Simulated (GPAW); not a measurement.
NbH in GPAW: convergence with smearing width (eV)

The system is NbH.

```
Nb H
1.0
    -1.60696    1.60696    1.98430
     1.60696   -1.60696    1.98430
     1.60696    1.60696   -1.98430
Nb H
1 1
Direct
  0.00000 0.00000 0.00000
  0.50000 0.50000 0.00000
```

The cell comes from a database or a generator and needn't be the stable form of this composition.

```yaml
Program: GPAW 26.7.0
Task: convergence study
Functional: RPBE
Potentials_or_basis: the program's PAW data sets (release 1.2.1) made for this functional
Cutoff: 600 eV
Basis: pw
k_mesh: 9 × 9 × 9
Occupations: gaussian, width 0.5 eV
Spin: no spin polarisation
```

These are the settings of the first run; the series varies smearing width (eV), with any setting tied to it.

Hardware: 1 thread of INTEL(R) XEON(R) PLATINUM 8581C CPU @ 2.10GHz (Emerald Rapids) (shared host).

Q: The values tried are 0.5, 0.3, 0.2, 0.15, 0.1, 0.05, 0.025, 0.01, loosest first. From which on does the pressure stay within 0.1 GPa of the tightest run that finished?

A: From 0.3 on.

```tsv
smearing width (eV)	energy less the tightest run, at zero smearing (meV/atom)	pressure (GPa)	SCF cycles	CPU time (s)	peak memory (GiB)
0.5	1.36	0.10	9	12	0.15
0.3	0.50	-0.05	9	13	0.15
0.2	0.30	-0.02	9	11	0.15
0.15	0.11	0.00	9	12	0.15
0.1	-0.11	0.00	9	12	0.15
0.05	-0.11	-0.01	9	11	0.15
0.025	-0.04	-0.02	9	13	0.15
0.01	0.00	-0.02	9	13	0.15
```

Against the tightest run, the energy stays within 1 meV/atom from 0.3 on. Narrower smearing needs a denser k mesh, so at a fixed mesh the narrowest width isn't the most accurate. The tightest run that finished is the yardstick and may itself not be fully converged.
